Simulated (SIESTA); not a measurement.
The system is GeSe.

```
Se Ge
1.0
    10.79000    0.00000    0.00000
     0.00000    3.82000    0.00000
     0.00000    0.00000    4.38000
Se Ge
4 4
Direct
  0.14800 0.25000 0.50300
  0.64800 0.25000 0.99700
  0.35200 0.75000 0.00300
  0.85200 0.75000 0.49700
  0.87900 0.25000 0.10600
  0.37900 0.25000 0.39400
  0.62100 0.75000 0.60600
  0.12100 0.75000 0.89400
```

Base run:

- Program: SIESTA 5.4.2
- Functional: vdW-DF2
- Potentials or basis: PseudoDojo 0.4 standard (PBE files)
- Basis: DZP (energy shift 0.002 Ry)
- Grid cutoff: 800 Ry
- Energy shift: 0.002 Ry
- k mesh: 3 × 7 × 6
- Occupations: fermi-dirac, width 0.05 eV
- Spin: no spin polarisation

Its results: band gap on the k mesh 0.87 eV, indirect (least direct gap 0.95 eV); pressure 14.5 GPa; largest force 1.031 eV/Å.

**Question.** The run is repeated on the same cell with these changes: functional from vdW-DF2 to RPBE. What comes out?

**Answer.** Band gap on the k mesh 0.72 eV, indirect (least direct gap 0.81 eV); pressure 9.4 GPa; largest force 0.985 eV/Å.

Caveats: semicore shells carry a single zeta, which can move pressures by several GPa and volumes by a few percent; the potentials were made for another functional, which shifts forces and pressure; the basis of atomic orbitals isn't converged, which shifts pressures, moduli and gaps.

Wall time of the runs with 8 atoms in the input: RPBE band structure, 4.1 min; vdW-DF2 band structure, 5.8 min. They ran on one thread of Arm Neoverse V2. Launch command: `siesta GeSe.fdf > GeSe.out 2>&1`. Each time covers all that its run computed. The hosts were shared, so the times are rough.
